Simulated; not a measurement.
Crystal: TaSe2.

```
Ta Se
1.0
     1.73590    1.00222    6.73927
    -1.73590    1.00222    6.73927
     0.00000   -2.00445    6.73927
Ta Se
1 2
Direct
  0.99994 0.99994 0.99994
  0.58417 0.58417 0.58417
  0.74889 0.74889 0.74889
```

Measurements of this composition are mostly on another form, of space group No. 194.

Below is the output of the program for this cell. Logs are shortened: lines on timing, memory, paths and dates and some standing lists are left out, and cuts for length are marked.

```text
Warning: RAYON_NUM_THREADS=2 ignored (pool sized by the plan → 2); use --threads N
Engine: dft, aarch64-unknown-linux-gnu
Pseudopotentials: kind: paw
Pseudopotential: Ta, paw, valence charge 13, recommended cutoff 420 eV (normal), Ta.paw
Pseudopotential: Se, paw, valence charge 16, recommended cutoff 420 eV (normal), Se.paw
Functional definition: PBE
  parameter kappa = 0.804
  parameter beta = 0.06672455060314922
  exchange = pbe_x(kappa = kappa, mu = beta*pi^2/3)
  correlation = pbe_c(beta = beta)
Crystal: 3 atoms, lattice volume = 70.348 Å³
Basis set: ecut = 420 eV, 1373 PW (Γ), exchange–correlation on 96×96×96 points (8 copies of the dense FFT grid, shifted against one another)
Bands: 27, of which v1, the nominal top of the filled ones, is band 23 counted from 1 (22 counted from 0)
Symmetry: 6 space group operations
Space group: R3m (ITA 160), of the structure as read, at distance tolerance 4.1e-5 Å
k-points: 44 of 343 (time reversal used)
Non-local potential: Ta, projectors of the file, l = 0: 3, l = 1: 2, l = 2: 2, l = 3: 1
Non-local potential: Se, projectors of the file, l = 0: 2, l = 1: 2, l = 2: 3, l = 3: 1
PAW form: soft (Blöchl's): semilocal exchange-correlation on the pseudo side does not see the compensation charge
PAW one-centre angular grid: Ta, 590 points (default); XC on 64 Gauss nodes
[... 407 lines left out ...]
  k-point 1: bands = ["-58.0046", "-37.0567", "-37.0563", "-37.0542", "-37.0538", "-37.0360", "-37.0360", "-37.0339", "-37.0338", "-37.0265", "-37.0236", "-24.4797", "-24.4688", "-24.4407", "-3.7215", "-2.5042", "4.6319", "7.3310", "8.2943", "8.3874", "8.7702", "9.6238", "10.4364", "12.6698", "13.2103", "13.2214", "13.6973"]
  k-point 2: bands = ["-58.0015", "-37.0567", "-37.0554", "-37.0541", "-37.0529", "-37.0363", "-37.0361", "-37.0342", "-37.0339", "-37.0260", "-37.0232", "-24.5499", "-24.4627", "-24.4596", "-3.1017", "-2.2768", "5.3300", "5.9974", "6.9763", "8.0656", "8.8608", "9.1262", "9.8424", "12.6227", "13.0041", "13.8743", "14.3925"]
  k-point 43: bands = ["-58.0046", "-37.0567", "-37.0563", "-37.0542", "-37.0538", "-37.0361", "-37.0360", "-37.0338", "-37.0337", "-37.0264", "-37.0237", "-24.4797", "-24.4688", "-24.4407", "-3.5800", "-2.7250", "5.3888", "7.3118", "7.4298", "8.3602", "8.8097", "8.9732", "10.7449", "12.9989", "13.1002", "13.2734", "13.7903"]
--- Elastic constants: 3 strain directions × 2 members + reference (group order 6) ---
  dense FFT box of the reference and of every strained cell: 48×48×48
  strains applied: 11, 33, 23; error gains: componentwise 1.00 (the most a stress slope's error grows in a printed constant), spectral 1.41 (1 for all six strains in a standard setting)
  reference relaxed by the batch: 5 steps; max|allowed force component| 1.50e-1 eV/Å at the deck's positions, 7.40e-6 at the last accepted step, 7.57e-6 by the solve of record
  largest displacement 9.5e-3 Å; the constants are those of the deck's cell at these positions:
  atoms:
    - { symbol: Ta, position: [0.9999207585377871, 0.9999207585377871, 0.9999207585377871] }
    - { symbol: Se, position: [0.5837165025300305, 0.5837165025300305, 0.5837165025300305] }
    - { symbol: Se, position: [0.749362738932182, 0.749362738932182, 0.749362738932182] }
  C = ∂σ_k/∂η_j (tension-positive GPa; Voigt order 11 22 33 23 13 12):
       145.401     47.665      2.184      0.968     -0.000     -0.000
        47.665    145.401      2.184     -0.968      0.000      0.000
         2.843      2.843     18.882      0.000      0.000     -0.000
         0.968     -0.968      0.000      4.637     -0.000      0.000
         0.000      0.000      0.000      0.000      4.637      0.968
         0.000     -0.000     -0.000      0.000      0.968     48.868
  reference stress σ⁰ (GPa):      0.048      0.048     -0.611      0.000     -0.000     -0.000
  C* (energy form; C + prestress term) asymmetry max|C*_kj − C*_jk| = 5.809e-4 GPa — a small one proves nothing (zero by symmetry where the batch's group is 432, −43m or m−3m); a large one is finite-difference/SCF noise where every solve meets its electron count
  moduli (Voigt/Reuss/Hill, GPa): K = 46.12/16.45/31.29   G = 28.76/9.08/18.92   E = 47.24   ν = 0.248
  mechanically stable: yes (min eigenvalue of sym C = 4.62 GPa)
  strain η (Voigt 11):  stress-route row diagonal C_11 = 145.40 GPa, energy-path curvature d²(F+E_count+ΔE)/dδ²/Ω₀ = 145.24 GPa
         δ    σ_11 (GPa)             F (eV)   n_scf  n_hpsi   n_pw
    -2.000e-3      -0.2448      -20872.8798358       6   39495   1391   relax 4 steps, max|allowed force component| 6.60e-6 eV/Å
     2.000e-3       0.3368      -20872.8797539       5   37853   1395   relax 3 steps, max|allowed force component| 1.47e-6 eV/Å
  strain η (Voigt 33):  stress-route row diagonal C_33 = 18.88 GPa, energy-path curvature d²(F+E_count+ΔE)/dδ²/Ω₀ = 18.73 GPa
         δ    σ_33 (GPa)             F (eV)   n_scf  n_hpsi   n_pw
    -2.000e-3      -0.6495      -20872.8793705       7   18314   1389   relax 3 steps, max|allowed force component| 4.04e-6 eV/Å
     2.000e-3      -0.5740      -20872.8804419       6   17342   1392   relax 3 steps, max|allowed force component| 9.25e-7 eV/Å
  strain η (Voigt 23):  stress-route row diagonal C_44 = 4.64 GPa, energy-path curvature d²(F+E_count+ΔE)/dδ²/Ω₀ = 4.48 GPa
         δ    σ_23 (GPa)             F (eV)   n_scf  n_hpsi   n_pw
    -2.000e-3      -0.0092      -20872.8799185       6   39874   1392   relax 4 steps, max|allowed force component| 1.00e-6 eV/Å
     2.000e-3       0.0094      -20872.8799191       7   40909   1391   relax 4 steps, max|allowed force component| 2.56e-6 eV/Å
```

Problem. Write the input and the command behind it.

Solution. Elastic constants with PBE, no spin polarisation. The files as run (others can give the same):

input.yaml
```yaml
crystal:
  lattice:
    - [1.7359040624, 1.0022246777, 6.73926787]
    - [-1.7359040624, 1.0022246777, 6.73926787]
    - [0.0, -2.0044493554, 6.73926787]
  atoms:
    - { symbol: Ta, position: [0.99993793, 0.99993793, 0.99993793] }
    - { symbol: Se, position: [0.58417106, 0.58417106, 0.58417106] }
    - { symbol: Se, position: [0.74889101, 0.74889101, 0.74889101] }
hamiltonian:
  xc: pbe
  pseudopotentials: { kind: paw }
kpoints:
  mp_grid: { grid: [7, 7, 7] }
scf:
  occupations: { method: fermi_dirac, width: 0.05 }
output:
  forces: true
  stress: true
elastic:
  mode: relaxed_ion
  stencil: two_point
```

Potentials or basis: built-in PAW.
Launch:
```bash
$ dft run input.yaml --threads 2 --pin off --max-ram 5632MiB --backend cpu --events-out ev --progress --plain --runs-dir out
```

Caveat: elastic constants of metals need much finer meshes, so these are rough.
